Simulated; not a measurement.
## Structure optimisation: zinc, hcp

Level of theory: DFT, r2SCAN, plane waves (500 eV) with PAW, scalar-relativistic. (PAW data from PBE, frozen cores regenerated.)

k-point mesh 13×13×7, Fermi-Dirac smearing 0.1 eV, no spin polarisation. Cell and atoms relax.

Starting structure:

```
Zn
1.0
     2.66480    0.00000    0.00000
    -1.33240    2.30778    0.00000
     0.00000    0.00000    4.94670
Zn
2
Direct
  0.33333 0.66667 0.25000
  0.66667 0.33333 0.75000
```

Task: What cell does the relaxation end in?

Result: P6_3/mmc with a = 2.619 Å, c = 4.839 Å (c/a = 1.848); 14.37 Å³ per atom against 15.21 at the start (-5.5 %).

Task: How much energy does the relaxation gain?

Result: 12.2 meV per atom.

Path of the relaxation (the plane waves are chosen anew near the end, which can shift the energy a little):

| step | E − E(final) (meV/atom) | V (Å³/atom) | P (GPa) | max force (eV/Å) |
| --- | --- | --- | --- | --- |
| 0 | 12.19 | 15.211 | -4.46 | 0.000 |
| 1 | 0.36 | 14.521 | -0.99 | 0.000 |
| 2 | -0.18 | 14.348 | 0.11 | 0.000 |
| 3 | -0.18 | 14.369 | 0.00 | 0.000 |
| 4 | 0.00 | 14.369 | -0.03 | 0.000 |

Cost: the r2SCAN relaxation behind this (2 atoms in its input) took 39 s of wall time on one thread (processor not recorded). The program was a development build.
